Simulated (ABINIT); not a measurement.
Crystal: LuAs.

```
Lu As
1.0
     0.00000    2.83819    2.83819
     2.83819    0.00000    2.83819
     2.83819    2.83819    0.00000
Lu As
1 1
Direct
  0.50000 0.50000 0.50000
  0.00000 0.00000 0.00000
```

The cell is a database's computed one.

Program: ABINIT 10.8.3 (patched build). Alike in all runs: no spin polarisation; cell as given; smearing fermi-dirac 0.05 eV.

Task: Order these runs on this cell by their pressure, lowest first.
A. level PBEsol; potentials or basis JTH PAW PBE v2.0; k mesh 8 × 8 × 8; cutoff (eV) 626; fine-grid cutoff 1224.51 eV
B. level r2SCAN; potentials or basis JTH PAW PBE v2.0; k mesh 6 × 6 × 6; cutoff (eV) 762; fine-grid cutoff 1360.57 eV
C. level rPW86PBE; potentials or basis JTH PAW PBE v2.0; k mesh 8 × 8 × 8; cutoff (eV) 626; fine-grid cutoff 1224.51 eV
D. level LDA; potentials or basis JTH PAW LDA v2.0; k mesh 6 × 6 × 6; cutoff (eV) 626; fine-grid cutoff 1224.51 eV

Result: D (-5.6 GPa), A (-3.0 GPa), B (0.3 GPa), C (4.5 GPa).

Caveats: the PAW data sets were made with another functional, which shifts forces and pressure a little (some runs).

Runs at the PBE level aren't shown here.

Wall times with 2 atoms in the input: LDA single point, 46 s; rPW86PBE band structure, 3.8 min; r2SCAN single point, 4.5 min; PBEsol band structure, 5.5 min. They ran on one thread of Arm Neoverse V1. Launch command: `abinit run.abi > log 2>&1`. The times give a sense of scale, and aren't a controlled comparison. The hosts were shared, so the times are rough.
